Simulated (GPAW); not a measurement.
Here is a GPAW 26.7.0 calculation.

Contents of run.py:

```python
from ase.calculators.mixing import SumCalculator
from ase.filters import FrechetCellFilter
from ase.io import read, write
from ase.optimize import BFGS
from dftd4.ase import DFTD4
from gpaw import GPAW, PW, setup_paths

setup_paths.insert(0, '.')

atoms = read('Zn.cif')

calc = GPAW(mode=PW(600),
            xc='AM05',
            kpts={'size': (8, 8, 4), 'gamma': True},
            occupations={'name': 'fermi-dirac', 'width': 0.05},
            nbands=21,
            convergence={'density': 1e-05, 'energy': 1e-05},
            maxiter=150,
            txt='gpaw.txt')
atoms.calc = SumCalculator([calc, DFTD4(method='am05')])
opt = BFGS(FrechetCellFilter(atoms), trajectory='relax.traj', logfile='-')
done = opt.run(fmax=0.02, steps=100)
calc.write('gs.gpw')
write('result.traj', atoms)
print('Converged:', done)
print('Cell:', atoms.cell.cellpar().round(4))
print('Volume:', round(atoms.get_volume(), 4))
print(atoms.get_scaled_positions().round(5))
```

The input Zn.cif:

```cif
data_Zn
_cell_length_a 2.67000000
_cell_length_b 2.67000000
_cell_length_c 4.96600000
_cell_angle_alpha 90.00000000
_cell_angle_beta 90.00000000
_cell_angle_gamma 120.00000000
_space_group_name_H-M_alt 'P6_3/mmc'
_space_group_name_Hall '-P 6c 2c'
_space_group_IT_number 194
loop_
_space_group_symop_operation_xyz
'x,y,z'
'-x,-y,-z'
'x-y,x,z+1/2'
'-x+y,-x,-z+1/2'
'-y,x-y,z'
'y,-x+y,-z'
'-x,-y,z+1/2'
'x,y,-z+1/2'
'-x+y,-x,z'
'x-y,x,-z'
'y,-x+y,z+1/2'
'-y,x-y,-z+1/2'
'-y,-x,-z+1/2'
'y,x,z+1/2'
'-x,-x+y,-z'
'x,x-y,z'
'-x+y,y,-z+1/2'
'x-y,-y,z+1/2'
'y,x,-z'
'-y,-x,z'
'x,x-y,-z+1/2'
'-x,-x+y,z+1/2'
'x-y,-y,-z'
'-x+y,y,z'
loop_
_atom_site_label
_atom_site_type_symbol
_atom_site_symmetry_multiplicity
_atom_site_Wyckoff_symbol
_atom_site_fract_x
_atom_site_fract_y
_atom_site_fract_z
_atom_site_occupancy
Zn1 Zn 2 c 0.6666666667 0.3333333333 0.7500000000 1
```

Potentials or basis: PAW data sets generated in the run's folder for this functional, pw.

The run is started by

```sh
$ gpaw-setup -f AM05 Zn
$ OMP_NUM_THREADS=1 python run.py
```

Task: What does it give for the dispersion energy per atom?

Result: -0.206 eV.

Task: What does it give for the space group after relaxing (to 0.05 Å)?

Result: P6_3/mmc (No. 194).

Task: Predict the relaxed volume.

Result: 13.58 Å³/atom.

Task: Estimate the band gap on the k mesh.

Result: None (metal or under the smearing width).

Stress tensor (GPa, compression positive):
```
0.00 0.00 0.00
0.00 0.00 0.00
0.00 0.00 0.13
```

Caveat: the real-space grid changes only in steps as the cell moves; the volume moved by -11 % from the deposited cell, more than functionals usually miss; pairwise dispersion overbinds metals, which lowers pressure and volume.

Cost: the AM05+D4 cell relaxation behind this (2 atoms in its input) took 2.5 min of wall time on one thread of Arm Neoverse V2. The host was shared with other jobs, which can slow a run.
